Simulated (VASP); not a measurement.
Set up this calculation in VASP 6.6.1, as the native input.

| Item | Value |
| --- | --- |
| Task | single point |
| Functional | HSE(alpha, omega) |
| Potentials or basis | VASP PAW PBE potentials, release 64 (Mg, F) |
| Cutoff | 520 eV |
| k mesh | 4 × 5 × 5 |
| Occupations | fermi-dirac, width 0.05 eV |
| Spin | no spin polarisation |
| Screening parameter | 0.2 |
| Grid for exact exchange (PRECFOCK) | Fast |
| Further INCAR settings | ALGO = Normal; EDIFF = 1e-06 |

MgF2:

```
Mg F
1.0
     3.24485    0.00000    0.00000
     0.00000    1.41536    3.49563
     0.00000   -1.41536    3.49563
Mg F
1 2
Direct
  0.50000 0.98712 0.98712
  0.50000 0.70012 0.70012
  0.00000 0.43776 0.43776
```

The cell comes from a database or a generator and needn't be the stable form of this composition.

These files were run (other wordings do the same):

POSCAR

```
MgF2
1.0
    3.2448550000      0.0000000000      0.0000000000
    0.0000000000      1.4153585000      3.4956320000
    0.0000000000     -1.4153585000      3.4956320000
Mg F
1 2
Direct
    0.5000000000      0.9871180000      0.9871180000
    0.5000000000      0.7001215000      0.7001215000
    0.0000000000      0.4377610000      0.4377610000
```

INCAR.step1

```
PREC = Accurate
ENCUT = 520
EDIFF = 1E-5
ISMEAR = -1
SIGMA = 0.05
LREAL = False
LASPH = True
NELM = 60
ALGO = Normal
ISIF = 2
LWAVE = True
LCHARG = False
GGA = PE
```

INCAR.step2

```
PREC = Accurate
ENCUT = 520
EDIFF = 1E-6
ISMEAR = -1
SIGMA = 0.05
LREAL = False
LASPH = True
NELM = 60
ALGO = Normal
ISIF = 2
LWAVE = False
LCHARG = False
GGA = PE
LHFCALC = True
HFSCREEN = 0.2
AEXX = 0.25
PRECFOCK = Fast
ISTART = 1
```

KPOINTS

```
Automatic mesh
0
Gamma
  4 5 5
```

Potentials or basis: VASP PAW PBE potentials, release 64 (Mg, F).

Run with:

```bash
$ cat potpaw_PBE.64/Mg/POTCAR potpaw_PBE.64/F/POTCAR > POTCAR
$ cp INCAR.step1 INCAR
$ mpirun -np 1 vasp_std > vasp.out
$ cp INCAR.step2 INCAR
$ mpirun -np 1 vasp_std > vasp.out
```

It gave:

```json
{
  "Pressure": "-4.3 GPa",
  "Largest force": "0.049 eV/Å",
  "Band gap on the k mesh": "7.90 eV, indirect (least direct gap 8.38 eV)"
}
```

Caveat: the k mesh is coarse (spacing up to 0.48 Å⁻¹), so the values aren't converged, least of all with exact exchange; the PAW data sets were made with another functional, which shifts forces and pressure a little; an odd mesh through Γ misses points on the zone boundary, where band edges often lie.

Wall time 4.3 min on 1 thread of Intel(R) Xeon(R) Platinum 8488C (Sapphire Rapids), on a shared host, peak memory 0.25 GiB.
